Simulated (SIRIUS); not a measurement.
RbCl under changes of volume

One of the cells (31.098 Å³/atom); the others are scaled copies at fixed shape and fractional positions:

```
CELL_PARAMETERS angstrom
3.96204 0.00000 0.00000
0.00000 3.96204 0.00000
0.00000 0.00000 3.96204
ATOMIC_POSITIONS crystal
Rb 0.00000 0.00000 0.00000
Cl 0.50000 0.50000 0.50000
```

Measurements of this composition are mostly on another form, of space group No. 225.

* Program: SIRIUS 7.10.0
* Functional: PBE
* Potentials or basis: PseudoDojo 0.4.1 PBE standard (scalar relativistic)
* Cutoff: 807 eV
* Density cutoff: 3227 eV
* k mesh: 7 × 7 × 7
* Occupations: fermi-dirac, width 0.05 eV
* Spin: no spin polarisation

```tsv
volume (Å³/atom)	energy over the lowest point (meV/atom)	pressure (GPa)	gap on the mesh (eV)
28.658	22.85	2.4	5.29
29.268	14.69	1.9	5.18
29.878	?	?	?
31.098	1.40	0.5	4.90
31.707	0.06	0.2	4.82
32.317	0.00	-0.1	4.74
```

Problem. What does the run at 29.878 Å³/atom give?

Solution. Energy over the lowest point 8.54 meV/atom; pressure 1.4 GPa; gap on the mesh 5.08 eV.

Worked out: A Birch-Murnaghan fit of order 3 (a polynomial in V^(-2/3)) to the other rows has its minimum at 32.04 Å³/atom with B0 = V·E''(V) = 16.6 GPa and B' = 4.8. It gives 8.53 meV/atom at 29.878 Å³/atom, against the run's 8.54, and -dE/dV = 1.4 GPa, against 1.4. A straight line through the other rows of the gap, of slope -4.57 eV per unit of ln V, gives 5.09 eV, against the run's 5.08.

Energies are extrapolated to zero smearing.

Caveats: an odd mesh through Γ misses points on the zone boundary, where band edges often lie. Spin-orbit coupling on Rb is left out.

Time and hardware: 6 timed runs behind this (PBE single point; inputs of 2 atoms) took 27 to 30 s of wall time each (median 28 s), on one thread of Arm Neoverse V1. The hosts were shared, so the times are rough.
